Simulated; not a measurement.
## Deforming NbN

```yaml
crystal:
  lattice:
    - [0.00000, 2.19450, 2.19450]
    - [2.19450, 0.00000, 2.19450]
    - [2.19450, 2.19450, 0.00000]
  atoms:
    - { symbol: Nb, position: [0.50000, 0.50000, 0.50000] }
    - { symbol: N, position: [0.00000, 0.00000, 0.00000] }
```

Atoms are numbered in the order listed.

The geometry is COD entry 1538667, unchecked; take it as a test cell.

These are results of DFT, PBE, all-electron LAPW, scalar-relativistic, not measurements.

Numerical set-up: a Γ-centred 13×13×13 k mesh, Fermi–Dirac smearing of 0.08 eV, basis error target 0.25 meV/atom, no spin polarisation.

The unchanged cell is at 7.07 GPa.

In a metal, stresses and small energies carry noise from the k mesh.

x, y and z are the Cartesian axes of the cell as listed; fractional coordinates follow a strain, and an engineering shear is twice the off-diagonal strain component.

(1) One change gave: energy change +4 meV/atom; stress change (xx, yy, zz, yz, xz, xy) 0.13, 0.13, 0.13, -1.72, -1.72, -1.72 GPa, compression positive. Which change was it?
A. equal xy, yz and zx engineering shear strains of -1 %
B. equal xy, yz and zx engineering shear strains of +3 %
C. equal xy, yz and zx engineering shear strains of -2 %
D. equal xy, yz and zx engineering shear strains of +1 %
E. equal xy, yz and zx engineering shear strains of -3 %
F. equal xy, yz and zx engineering shear strains of +2 %

Results:

(1) F. For equal xy, yz and zx engineering shear strains of -3 %: energy change +9 meV/atom; stress change (xx, yy, zz, yz, xz, xy) 0.30, 0.30, 0.30, 2.73, 2.73, 2.73 GPa, compression positive. For equal xy, yz and zx engineering shear strains of -1 %: energy change under 1 meV/atom; stress change (xx, yy, zz, yz, xz, xy) 0.03, 0.03, 0.03, 0.91, 0.91, 0.91 GPa, compression positive. For equal xy, yz and zx engineering shear strains of -2 %: energy change +4 meV/atom; stress change (xx, yy, zz, yz, xz, xy) 0.14, 0.14, 0.14, 1.85, 1.85, 1.85 GPa, compression positive. For equal xy, yz and zx engineering shear strains of +1 %: energy change under 1 meV/atom; stress change (xx, yy, zz, yz, xz, xy) 0.03, 0.03, 0.03, -0.87, -0.87, -0.87 GPa, compression positive. For equal xy, yz and zx engineering shear strains of +3 %: energy change +8 meV/atom; stress change (xx, yy, zz, yz, xz, xy) 0.30, 0.30, 0.30, -2.52, -2.52, -2.52 GPa, compression positive.

Time and hardware: 7 timed runs behind this (inputs of 2 atoms) took 34 to 54 s of wall time each (median 45 s), on one thread of Arm Neoverse V1 or Intel Xeon Platinum 8488C (Sapphire Rapids). Launch command of the longest: `dft run input.yaml --threads 1 --pin off --max-ram 3072MiB --backend cpu --events-out ev --progress --plain --runs-dir out`. The hosts were shared, so the times are rough. The program was a development build.
